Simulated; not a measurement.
Input for the program (plane-wave DFT, PAW):

```yaml
crystal:
  lattice:
    - [0.0, 3.0845, 3.0845]
    - [3.0845, 0.0, 3.0845]
    - [3.0845, 3.0845, 0.0]
  atoms:
    - { symbol: Ag, position: [0.0, 0.0, 0.0] }
    - { symbol: I, position: [0.4938531367, 0.5037899173, 0.5100632193] }
basis:
  ecutwfc: 420
kpoints:
  mp_grid: { grid: [8, 8, 8] }
hamiltonian:
  xc: pbe
scf:
  occupations: { method: gaussian, width: 0.02 }
output:
  forces: true
  stress: true
  eigenvalues: true
  populations: true
```

Command:
```bash
dft run input.yaml --threads 1 --pin off --max-ram 1331MiB --backend cpu --events-out ev --progress --plain --runs-dir out
```

The calculation used DFT PBE, scalar-relativistic, plane waves, PAW.

Part of what the program printed, abridged (iterations and final results):

```
SCF iter   1: F=—  HF=-15103.818627 eV  |F-HF|=—  |Δ(HF+E_count)|=         —  Δρ=7.50e-4  dr2=5.89e-4  ethr=1.77e-3  ⟨swp⟩=5.9  Hψ=27352  notcnv=0
SCF iter   2: F=—  HF=-15103.818363 eV  |F-HF|=—  |Δ(HF+E_count)|=   2.65e-4  Δρ=3.49e-4  dr2=6.10e-5  ethr=1.63e-6  ⟨swp⟩=3.7  Hψ=15006  notcnv=0
SCF iter   3: F=—  HF=-15103.818395 eV  |F-HF|=—  |Δ(HF+E_count)|=   3.22e-5  Δρ=1.92e-4  dr2=1.70e-5  ethr=1.69e-7  ⟨swp⟩=2.0  Hψ=10145  notcnv=0
SCF iter   4: F=—  HF=-15103.818400 eV  |F-HF|=—  |Δ(HF+E_count)|=   4.85e-6  Δρ=6.75e-5  dr2=1.20e-6  ethr=4.72e-8  ⟨swp⟩=2.0  Hψ=7792  notcnv=0
SCF iter   5: F=-15103.818406 eV  HF=-15103.818406 eV  |F-HF|=7.17e-8  |Δ(HF+E_count)|=   6.38e-6  Δρ=7.57e-6  dr2=2.33e-8  ethr=3.34e-9  ⟨swp⟩=2.0  Hψ=8060  notcnv=0
SCF iter   6: F=-15103.818406 eV  HF=-15103.818406 eV  |F-HF|=9.79e-10  |Δ(HF+E_count)|=   8.65e-8  Δρ=2.25e-6  dr2=2.71e-9  ethr=6.48e-11  ⟨swp⟩=4.0  Hψ=26698  notcnv=0
SCF 1 converged in 6 iterations: F = -15103.818406 eV  dr2 = 2.71e-9
SCF converged after 6 iterations
Free energy (F): -15103.818406 eV
Harris-Foulkes:  -15103.818406 eV  (|F-HF|=9.79e-10)
Internal energy: -15103.818406 eV  (E = F + TS)
E sigma→0 (E₀):  -15103.818406 eV
Fermi energy:    9.177592 eV
--- Per-component energies (eV) ---
  E_band       = -702.963083
  E_kinetic    = 716.362424
  E_local      = -4743.487928  (includes V_loc(G=0)·N_el)
  E_nonlocal   = -7.747222
  E_hartree    = 2262.585241
  E_xc         = -311.107509
  E_vxc        = -360.992739  (∫ρ·V_xc dr)
  E_paw        = -8721.024572  (= ΣΔE_a)
  E_vpaw       = -832.269070  (= ΣTr[D̂ρ^β])
  E_aug_tail   = 0.000304  (compensation charges beyond the density's cutoff)
  E_ewald      = -4299.399145
  E_smearing   =  0.000000  (= −TS)
--- Forces (eV/Å), atoms counted from 1 ---
  atom   1  Ag     0.02047842     0.00560157    -0.00336476
  atom   2  I     -0.02042608    -0.00558660     0.00335555
--- Stress (GPa, compression-positive) ---
       -0.123505      -0.003168       0.001906
       -0.003168      -0.173846       0.000535
        0.001906       0.000535      -0.176624
  P = ⅓ Tr σ = -0.1580 GPa (-1.580 kbar)
--- Band table (eV; the first three rows and the last of 260) ---
  k-point 0: bands = ["-81.6528", "-45.1740", "-45.1736", "-45.1736", "-35.8540", "-35.8537", "-35.8532", "-35.8532", "-35.8530", "-3.9675", "5.6963", "5.7047", "5.7464", "5.7468", "5.7499", "7.5395", "7.5397", "7.5433", "9.7973", "17.0096", "17.0129", "17.0201"]
  k-point 1: bands = ["-81.6528", "-45.1741", "-45.1737", "-45.1736", "-35.8540", "-35.8537", "-35.8532", "-35.8532", "-35.8530", "-3.8961", "5.5212", "5.5298", "5.6425", "5.7731", "5.7739", "6.8630", "7.7681", "7.7710", "10.6487", "15.9267", "16.6430", "16.6505"]
  k-point 2: bands = ["-81.6528", "-45.1742", "-45.1738", "-45.1737", "-35.8539", "-35.8537", "-35.8531", "-35.8531", "-35.8529", "-3.7127", "5.0318", "5.2047", "5.2065", "5.8429", "5.8432", "6.3226", "8.2295", "8.2311", "11.8340", "14.8864", "15.4752", "15.4791"]
  k-point 259: bands = ["-81.6528", "-45.1744", "-45.1739", "-45.1737", "-35.8539", "-35.8536", "-35.8531", "-35.8529", "-35.8528", "-3.4200", "3.9690", "4.8608", "4.8635", "5.9452", "5.9454", "6.2709", "8.8060", "8.8076", "12.2452", "14.2310", "14.2333", "14.6464"]
--- Löwdin populations: 2 sites ---
  site symbol q [e]
     0     Ag     18.5429
     1      I     17.3542
  spilling = 0.002860 (of n_electrons = 36.000000)
```

The calculation finished and met its thresholds.

Time and hardware: the PBE single point behind this (2 atoms in its input) took 59 s of wall time on one thread (processor not recorded). The program was a development build.
